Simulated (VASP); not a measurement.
Wanted: the native input for a VASP 6.6.1 run.

```
Task                   : single point
Functional             : PBE
Potentials or basis    : VASP PAW PBE potentials, release 64 (Os, O)
Cutoff                 : 520 eV
k mesh                 : 6 × 6 × 8
Occupations            : fermi-dirac, width 0.05 eV
Spin                   : no spin polarisation
Further INCAR settings : ALGO = Normal; EDIFF = 1e-07; NBANDS = 29
```

The structure of OsO2 lies in POSCAR:

```
OsO2
1.0
    4.5003000000      0.0000000000      0.0000000000
    0.0000000000      4.5003000000      0.0000000000
    0.0000000000      0.0000000000      3.1839000000
Os O
2 4
Direct
    0.5000000000      0.5000000000      0.5000000000
    0.0000000000      0.0000000000      0.0000000000
    0.8081000000      0.1919000000      0.5000000000
    0.6919000000      0.6919000000      0.0000000000
    0.1919000000      0.8081000000      0.5000000000
    0.3081000000      0.3081000000      0.0000000000
```

These files were run (other wordings do the same):

INCAR

```
SYSTEM = OsO2
PREC = Accurate
ENCUT = 520
EDIFF = 1E-7
ISMEAR = -1
SIGMA = 0.05
LREAL = .FALSE.
LASPH = .TRUE.
NELM = 80
ALGO = Normal
ISIF = 2
LWAVE = .FALSE.
LCHARG = .FALSE.
GGA = PE
NBANDS = 29
```

KPOINTS

```
regular mesh
0
G
  6 6 8
  0 0 0
```

Potentials or basis: VASP PAW PBE potentials, release 64 (Os, O).

The run is started by

```bash
$ cat potpaw_PBE.64/Os/POTCAR potpaw_PBE.64/O/POTCAR > POTCAR
$ mpirun -np 1 vasp_std > vasp.out
```

Results of the run:

| Item | Value |
| --- | --- |
| Pressure | 6.5 GPa |
| Largest force | 0.041 eV/Å |
| Band gap on the k mesh | none (metal or under the smearing width) |

It took 49 s on 1 thread of Intel(R) Xeon(R) Platinum 8488C (Sapphire Rapids), with other jobs on the host, peak memory 0.22 GiB.
